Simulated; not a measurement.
## MnRh (Pm-3m): majority and minority states

```
Mn Rh
1.0
     3.04400    0.00000    0.00000
     0.00000    3.04400    0.00000
     0.00000    0.00000    3.04400
Mn Rh
1 1
Cartesian
  0.0000 0.0000 0.0000
  1.5220 1.5220 1.5220
```

The geometry is a structure as deposited in COD, held fixed and not relaxed.

Settings: PBE, 13×13×13 k mesh, Fermi–Dirac smearing of 0.05 eV. LAPW is all-electron LAPW. Site moments are integrated in spheres about the atoms. Start moments (μB): Mn1 3.5, Rh2 0.5.

Q: Give the density of states by spin, smoothed by a Gaussian of 0.15 eV.

A: 
| E − E_F (eV) | majority (states/eV/cell) | minority (states/eV/cell) |
| --- | --- | --- |
| -7.00 | 0.07 | 0.05 |
| -6.60 | 0.10 | 0.07 |
| -6.20 | 0.14 | 0.10 |
| -5.80 | 0.19 | 0.13 |
| -5.40 | 0.51 | 0.17 |
| -5.00 | 1.14 | 0.25 |
| -4.60 | 1.67 | 0.70 |
| -4.20 | 1.44 | 0.92 |
| -3.80 | 2.03 | 1.12 |
| -3.40 | 1.91 | 1.73 |
| -3.00 | 2.06 | 1.53 |
| -2.60 | 2.06 | 1.65 |
| -2.20 | 1.01 | 1.62 |
| -1.80 | 1.13 | 1.94 |
| -1.40 | 3.01 | 1.37 |
| -1.00 | 3.14 | 0.84 |
| -0.60 | 1.66 | 0.52 |
| -0.20 | 1.73 | 0.21 |
| 0.20 | 1.16 | 0.13 |
| 0.60 | 0.33 | 0.63 |
| 1.00 | 0.21 | 2.63 |
| 1.40 | 0.29 | 2.58 |
| 1.80 | 0.31 | 2.30 |
| 2.20 | 0.29 | 1.65 |
| 2.60 | 0.28 | 1.82 |
| 3.00 | 0.27 | 0.40 |
| 3.40 | 0.25 | 0.47 |
| 3.80 | 0.24 | 0.39 |
| 4.20 | 0.23 | 0.35 |
Site moments (μB): Mn1 3.54, Rh2 0.54. Cell moment 4.10 μB.

Q: How large is the spin polarisation of the states at the Fermi level?

A: (N↑ − N↓)/(N↑ + N↓) = +84 %, from 1.45 and 0.13 states/eV; these are averaged over the run's smearing, not the smoothing of the table, and they move with the mesh.

Löwdin populations of d and f shells (filled inner shells left out):

| shell | up | down |
| --- | --- | --- |
| Mn1 3d | 4.62 | 0.96 |
| Rh2 4d | 4.46 | 3.94 |

The runs typed with the search for lower states off end where their start leads. These are results for the start and cell typed. The real compound can order otherwise, in a larger cell, or not at all, since semilocal functionals at zero temperature often overstate magnetism.

Timing: the run behind this (2 atoms in its input) took 99 s of wall time on one thread of Arm Neoverse N1, with a peak memory of 0.6 GiB. Launch command: `dft run input.yaml --threads 1 --pin off --max-ram 3072MiB --backend cpu --events-out ev --progress --plain --runs-dir out`. The host was shared, so the time is rough. The program was a development build.
